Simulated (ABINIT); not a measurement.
# MnNi3 (Pm-3m) in ABINIT: notebook

The runs below take MnNi3 through single point, with PBEsol.

Everything below comes from runs of ABINIT 10.8.3 (patched build). Logs are shortened: lines on timing, memory, paths and dates and some standing lists are left out, and cuts for length are marked. The log counts tension as positive stress, the text compression.

### 1 The crystal as given

It takes space group Pm-3m (No. 221, cubic). The conventional cell has a = 3.593 Å, b = 3.593 Å, c = 3.593 Å, α = 90.00°, β = 90.00°, γ = 90.00°. Ni (site symmetry 4/mmm) has 8 Ni at 2.54 Å and 4 Mn at 2.54 Å as nearest neighbours. Mn (site symmetry m-3m) has 12 Ni at 2.54 Å as nearest neighbours.

### 2 Single point, PBEsol, collinear spin, ferromagnetic start

The input, run.abi:

```
# Pseudopotentials
pp_dirpath "./"
pseudos "Ni.upf, Mn.upf"

# Structure
acell 3.593 3.593 3.593 Angstrom
rprim
     1.0000000000     0.0000000000     0.0000000000
     0.0000000000     1.0000000000     0.0000000000
     0.0000000000     0.0000000000     1.0000000000
ntypat 2
znucl 28 25
natom 4
typat 1 1 1 2
xred
     0.5000000000     0.5000000000     0.0000000000
     0.5000000000     0.0000000000     0.5000000000
     0.0000000000     0.5000000000     0.5000000000
     0.0000000000     0.0000000000     0.0000000000

# Plane-wave basis
ecut 1333.357926 eV

# k points
kptopt 1
ngkpt 5 5 5
nshiftk 1
shiftk 0.0 0.0 0.0

# Exchange and correlation
ixc -116133

# Bands and occupations
nband 44
occopt 3
tsmear 0.05 eV

# Spin
nsppol 2
spinat
     0.0000000000     0.0000000000     1.0000000000
     0.0000000000     0.0000000000     1.0000000000
     0.0000000000     0.0000000000     1.0000000000
     0.0000000000     0.0000000000     4.0000000000

# SCF cycle
nstep 100
tolvrs 1.0e-10

# Output
iomode 3
prtwf 0
prtden 0
prteig 0
prtebands 0
enunit 1
```

Potentials or basis: PseudoDojo NC SR PBEsol v0.4.1 standard.

On the command line:

```console
$ abinit run.abi > log 2>&1
```

run.abo:

```text
.Version 10.8.3 of ABINIT
 Symmetries : space group Pm -3 m (#221); Bravais cP (primitive cubic)
================================================================================
 Values of the parameters that define the memory need of the present run
     intxc =       0    ionmov =       0      iscf =       7    lmnmax =       6
     lnmax =       6     mgfft =      45  mpssoang =       3    mqgrid =    3001
     natom =       4  nloc_mem =       1    nspden =       2   nspinor =       1
    nsppol =       2      nsym =      48    n1xccc =    2501    ntypat =       2
    occopt =       3   xclevel =       2
       mpw =        5165          nfft =       91125          nkpt =          10
================================================================================
================================================================================

--------------------------------------------------------------------------------
------------- Echo of variables that govern the present computation ------------
--------------------------------------------------------------------------------
 -outvars: echo values of preprocessed input variables --------
            acell      6.7897859704E+00  6.7897859704E+00  6.7897859704E+00 Bohr
              amu      5.86900000E+01  5.49380500E+01
             ecut      4.90000000E+01 Hartree
           enunit           1
              ixc     -116133
         kptrlatt        5    0    0      0    5    0      0    0    5
          kptrlen      3.39489299E+01
            natom           4
            nband          44
            ngfft          45      45      45
             nkpt          10
           nspden           2
           nsppol           2
            nstep         100
             nsym          48
           ntypat           2
           occopt           3
           prtden           0
        prtebands           0
           prteig           0
            prtwf           0
          spgroup         221
           spinat      0.0000000000E+00  0.0000000000E+00  1.0000000000E+00
                       0.0000000000E+00  0.0000000000E+00  1.0000000000E+00
                       0.0000000000E+00  0.0000000000E+00  1.0000000000E+00
                       0.0000000000E+00  0.0000000000E+00  4.0000000000E+00
           tolvrs      1.00000000E-10
           tsmear      1.83746611E-03 Hartree
            typat      1  1  1  2
           xangst      1.7965000000E+00  1.7965000000E+00  0.0000000000E+00
                       1.7965000000E+00  0.0000000000E+00  1.7965000000E+00
                       0.0000000000E+00  1.7965000000E+00  1.7965000000E+00
                       0.0000000000E+00  0.0000000000E+00  0.0000000000E+00
            xcart      3.3948929852E+00  3.3948929852E+00  0.0000000000E+00
                       3.3948929852E+00  0.0000000000E+00  3.3948929852E+00
                       0.0000000000E+00  3.3948929852E+00  3.3948929852E+00
                       0.0000000000E+00  0.0000000000E+00  0.0000000000E+00
             xred      5.0000000000E-01  5.0000000000E-01  0.0000000000E+00
                       5.0000000000E-01  0.0000000000E+00  5.0000000000E-01
                       0.0000000000E+00  5.0000000000E-01  5.0000000000E-01
                       0.0000000000E+00  0.0000000000E+00  0.0000000000E+00
            znucl       28.00000   25.00000

================================================================================

 chkinp: Checking input parameters for consistency.

================================================================================
== DATASET  1 ==================================================================

--- !DatasetInfo
iteration_state: {dtset: 1, }
dimensions: {natom: 4, nkpt: 10, mband: 44, nsppol: 2, nspinor: 1, nspden: 2, mpw: 5165, }
cutoff_energies: {ecut:  49.0, pawecutdg:  -1.0, }
electrons: {nelect:   6.90000000E+01, charge:   0.00000000E+00, occopt:   3.00000000E+00, tsmear:   1.83746611E-03, }
meta: {optdriver: 0, ionmov: 0, optcell: 0, iscf: 7, paral_kgb: 0, }
...

 Real(R)+Recip(G) space primitive vectors, cartesian coordinates (Bohr,Bohr^-1):
 R(1)=  6.7897860  0.0000000  0.0000000  G(1)=  0.1472800  0.0000000  0.0000000
 R(2)=  0.0000000  6.7897860  0.0000000  G(2)=  0.0000000  0.1472800  0.0000000
 R(3)=  0.0000000  0.0000000  6.7897860  G(3)=  0.0000000  0.0000000  0.1472800
 Unit cell volume ucvol=  3.1301724E+02 bohr^3
[... 80 lines left out ...]
- [ -0.00000000E+00,  -0.00000000E+00,  -0.00000000E+00, ]
- [ -0.00000000E+00,  -0.00000000E+00,  -0.00000000E+00, ]
force_length_stats: {min:   0.00000000E+00, max:   0.00000000E+00, mean:   0.00000000E+00, }
...

 Integrated electronic and magnetization densities in atomic spheres:
 ------------------------------------------------------------------------------------------------------------
 Radius=ratsph(iatom), smearing ratsm=  0.0000. Diff(up-dn)=approximate z local magnetic moment.
    Atom    Radius    up_density   dn_density  Total(up+dn)  Diff(up-dn)
    1 Ni   2.00000     8.486759     7.846948     16.333706     0.639811
    2 Ni   2.00000     8.486759     7.846948     16.333706     0.639811
    3 Ni   2.00000     8.486759     7.846948     16.333706     0.639811
    4 Mn   2.00000     8.031100     4.863235     12.894335     3.167865
 ------------------------------------------------------------------------------------------------------------
  Sum:                33.491376    28.404078     61.895454     5.087298
 Total magnetization (from the atomic spheres):                5.087298
 Total magnetization (exact up - dn):                          5.106974

================================================================================

 ----iterations are completed or convergence reached----

 Mean square residual over all n,k,spin=   22.668E-08; max=  41.715E-06
 reduced coordinates (array xred) for    4 atoms
       0.500000000000      0.500000000000      0.000000000000
       0.500000000000      0.000000000000      0.500000000000
       0.000000000000      0.500000000000      0.500000000000
       0.000000000000      0.000000000000      0.000000000000
 rms dE/dt=  0.0000E+00; max dE/dt=  0.0000E+00; dE/dt below (all hartree)
    1       0.000000000000      0.000000000000      0.000000000000
    2       0.000000000000      0.000000000000      0.000000000000
    3       0.000000000000      0.000000000000      0.000000000000
    4       0.000000000000      0.000000000000      0.000000000000

 cartesian coordinates (angstrom) at end:
    1      1.79650000000000     1.79650000000000     0.00000000000000
    2      1.79650000000000     0.00000000000000     1.79650000000000
    3      0.00000000000000     1.79650000000000     1.79650000000000
    4      0.00000000000000     0.00000000000000     0.00000000000000

 cartesian forces (hartree/bohr) at end:
    1     -0.00000000000000    -0.00000000000000    -0.00000000000000
    2     -0.00000000000000    -0.00000000000000    -0.00000000000000
    3     -0.00000000000000    -0.00000000000000    -0.00000000000000
    4     -0.00000000000000    -0.00000000000000    -0.00000000000000
 frms,max,avg= 0.0000000E+00 0.0000000E+00   0.000E+00  0.000E+00  0.000E+00 h/b

 cartesian forces (eV/Angstrom) at end:
    1     -0.00000000000000    -0.00000000000000    -0.00000000000000
    2     -0.00000000000000    -0.00000000000000    -0.00000000000000
    3     -0.00000000000000    -0.00000000000000    -0.00000000000000
    4     -0.00000000000000    -0.00000000000000    -0.00000000000000
 frms,max,avg= 0.0000000E+00 0.0000000E+00   0.000E+00  0.000E+00  0.000E+00 e/A
 length scales=  6.789785970387  6.789785970387  6.789785970387 bohr
              =  3.593000000000  3.593000000000  3.593000000000 angstroms
 Fermi (or HOMO) energy (eV) =  10.87111   Average Vxc (eV)= -13.78316
 Eigenvalues (   eV  ) for nkpt=  10  k points, SPIN UP:
 kpt#   1, nband= 44, wtk=  0.00800, kpt=  0.0000  0.0000  0.0000 (reduced coord)
 -92.27774  -92.25235  -92.25235  -69.25176  -52.86795  -52.86795  -52.86795  -52.79415
 -52.79415  -52.79415  -52.75076  -52.75076  -52.75076  -38.22299  -38.22299  -38.22299
   2.20542    6.12918    6.12918    6.69583    6.83433    6.83433    6.83433    8.63425
   8.63425    8.63425    9.75564    9.75564   10.24350   10.37905   10.37905   10.37905
  10.61447   10.61447   10.94839   10.94839   10.94839   13.23696   13.23696   13.23696
  19.77449   19.77449   20.29742   24.55415
 prteigrs : prtvol=0 or 1, do not print more k-points.

 Eigenvalues (   eV  ) for nkpt=  10  k points, SPIN DOWN:
 kpt#   1, nband= 44, wtk=  0.00800, kpt=  0.0000  0.0000  0.0000 (reduced coord)
 -91.57115  -91.54514  -91.54514  -65.95250  -52.11176  -52.11176  -52.11176  -52.05421
 -52.05421  -52.05421  -51.97951  -51.97951  -51.97951  -34.74749  -34.74749  -34.74749
   2.32958    7.04927    7.10794    7.10794    7.75543    7.75543    7.75543    9.60340
   9.60340    9.60340   10.54541   10.54541   11.08692   11.32301   11.32301   11.32301
  12.88564   12.88564   13.36753   13.36753   13.36753   13.42284   13.42284   13.42284
  20.69591   20.69591   20.87800   24.56452
 prteigrs : prtvol=0 or 1, do not print more k-points.

--- !EnergyTerms
iteration_state     : {dtset: 1, }
comment             : Components of total free energy in Hartree
kinetic             :  2.84652208492664E+02
hartree             :  1.69611053889779E+02
xc                  : -8.18061312946300E+01
Ewald energy        : -4.02984117999445E+02
psp_core            :  1.65196333913412E+01
local_psp           : -5.10782949754212E+02
non_local_psp       : -8.69569223369510E+01
internal            : -6.11747225611453E+02
'-kT*entropy'       : -1.26440908197785E-03
total_energy        : -6.11748490020535E+02
total_energy_eV     : -1.66465244473444E+04
band_energy         : -5.61652769964893E+01
...

 Cartesian components of stress tensor (hartree/bohr^3)
  sigma(1 1)=  4.03459452E-04  sigma(3 2)=  0.00000000E+00
  sigma(2 2)=  4.03459452E-04  sigma(3 1)=  0.00000000E+00
  sigma(3 3)=  4.03459452E-04  sigma(2 1)=  0.00000000E+00

-Cartesian components of stress tensor (GPa)         [Pressure= -1.1870E+01 GPa]
- sigma(1 1)=  1.18701869E+01  sigma(3 2)=  0.00000000E+00
- sigma(2 2)=  1.18701869E+01  sigma(3 1)=  0.00000000E+00
- sigma(3 3)=  1.18701869E+01  sigma(2 1)=  0.00000000E+00

== END DATASET(S) ==============================================================
================================================================================

 -outvars: echo values of variables after computation  --------
            acell      6.7897859704E+00  6.7897859704E+00  6.7897859704E+00 Bohr
           etotal     -6.1174849002E+02
            fcart     -0.0000000000E+00 -0.0000000000E+00 -0.0000000000E+00
                      -0.0000000000E+00 -0.0000000000E+00 -0.0000000000E+00
                      -0.0000000000E+00 -0.0000000000E+00 -0.0000000000E+00
                      -0.0000000000E+00 -0.0000000000E+00 -0.0000000000E+00
           strten      4.0345945161E-04  4.0345945161E-04  4.0345945161E-04
                       0.0000000000E+00  0.0000000000E+00  0.0000000000E+00
           xangst      1.7965000000E+00  1.7965000000E+00  0.0000000000E+00
                       1.7965000000E+00  0.0000000000E+00  1.7965000000E+00
                       0.0000000000E+00  1.7965000000E+00  1.7965000000E+00
                       0.0000000000E+00  0.0000000000E+00  0.0000000000E+00
             xred      5.0000000000E-01  5.0000000000E-01  0.0000000000E+00
                       5.0000000000E-01  0.0000000000E+00  5.0000000000E-01
                       0.0000000000E+00  5.0000000000E-01  5.0000000000E-01
                       0.0000000000E+00  0.0000000000E+00  0.0000000000E+00
 Calculation completed.
```

Run time: 5.5 min. Hardware: 1 thread of AMD EPYC 7R43 (Zen 3), shared host; peak memory 0.16 GiB.

What came out:

| Item | Value |
| --- | --- |
| Free energy | -16646.5244 eV |
| Pressure | -11.9 GPa |
| Band gap on the k mesh | none (metal or under the smearing width) |
| Net moment | 5.11 μB per cell |
| Site moments | Ni +0.64; Mn +3.17 μB |
| Valence electrons inside the program's atomic spheres | Ni 16.33; Mn 12.89 |

Caveat: small starting moments can end in a higher magnetic state in this program.

### 3 Single point, PBEsol, collinear spin, ferromagnetic start

run.abi, as its differences from that of step 2:

```diff
@@ -21,3 +21,3 @@
 # Plane-wave basis
-ecut 1333.357926 eV
+ecut 1768.740106 eV
```

Potentials or basis: PseudoDojo NC SR PBEsol v0.4 stringent.

On the command line:

```console
$ abinit run.abi > log 2>&1
```

It took 10 min on 1 thread of AMD EPYC 7R43 (Zen 3), shared host; peak memory 0.22 GiB.

It converged, with:

* Free energy: -16780.2773 eV
* Pressure: -12.4 GPa
* Band gap on the k mesh: none (metal or under the smearing width)
* Net moment: 5.03 μB per cell
* Site moments: Ni +0.64; Mn +3.09 μB
* Valence electrons inside the program's atomic spheres: Ni 16.32; Mn 12.88

Levels at points of the mesh, in eV from the Fermi level:
Spin up:
| k point | band 33 | band 34 | band 35 | band 36 | band 37 | band 38 | band 39 | band 40 | band 41 | band 42 |
| --- | --- | --- | --- | --- | --- | --- | --- | --- | --- | --- |
| (0.00, 0.00, 0.00) | -0.23 | -0.23 | 0.12 | 0.12 | 0.12 | 2.36 | 2.36 | 2.36 | 8.91 | 8.91 |
Spin down:
| k point | band 29 | band 30 | band 31 | band 32 | band 33 | band 34 | band 35 | band 36 |
| --- | --- | --- | --- | --- | --- | --- | --- | --- |
| (0.00, 0.00, 0.00) | 0.20 | 0.44 | 0.44 | 0.44 | 1.94 | 1.94 | 2.45 | 2.45 |

Caveat: small starting moments can end in a higher magnetic state in this program.

[end of part 1 of 2]
